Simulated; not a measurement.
Crystal: YbSi2.

```
CELL_PARAMETERS angstrom
3.77100 0.00000 0.00000
-1.88550 3.26578 0.00000
0.00000 0.00000 4.09800
ATOMIC_POSITIONS crystal
Yb 0.00000 0.00000 0.00000
Si 0.66667 0.33333 0.50000
Si 0.33333 0.66667 0.50000
```

Base run:

| Quantity | Value |
| --- | --- |
| Program | unnamed code |
| Functional | PBEsol |
| Potentials or basis | built-in PAW |
| Cutoff | 420 eV |
| Density cutoff | 1680 eV |
| k mesh | 8 × 8 × 7 |
| Occupations | fermi-dirac, width 0.05 eV |
| Spin | collinear spin, ferromagnetic start |
| Starting moments | [1.0, 0.0, 0.0] μB |
| Hubbard terms | Yb f U = 5 eV |

Its results: band gap on the k mesh none (metal or under the smearing width); pressure 13.5 GPa; net moment 0.00 μB per cell.

Problem. After a change of settings the same cell gave: band gap on the k mesh none (metal or under the smearing width); pressure 11.7 GPa; net moment 0.00 μB per cell. Which change was it?
A. functional from PBEsol to LDA; hubbard terms from Yb f U = 5 eV to none; hubbard projectors from ortho-atomic (the default) to none
B. hubbard terms from Yb f U = 5 eV to Yb f U = 8 eV
C. hubbard terms from Yb f U = 5 eV to Yb f U = 1 eV
D. functional from PBEsol to r2SCAN; cutoff from 420 eV to 500 eV; density cutoff from 1680 eV to 2000 eV; hubbard terms from Yb f U = 5 eV to none; hubbard projectors from ortho-atomic (the default) to none

Solution. C.

Caveats: the magnetic or orbital state may not be the lowest; spin-orbit coupling is left out, which moves the levels of the heavy elements; the PAW data sets come from PBE, with cores solved anew for the run's functional, which leaves a small shift of forces and pressure.

Not every run made on this cell is shown here.

Run times: 10 timed runs behind this (inputs of 3 atoms) took 12 s to 2.9 min of wall time each (median 2.2 min), on 2 threads of Arm Neoverse V1 or Intel Xeon at 2.5 GHz (Skylake/Cascade Lake). Of these: LDA band structure, 12 s; r2SCAN band structure, 22 s. Launch command: `dft run input.yaml --threads 2 --pin off --max-ram 5632MiB --backend cpu --events-out ev --progress --plain --runs-dir out`. Each time covers all that its run computed. The hosts were shared, and the program was a development build.
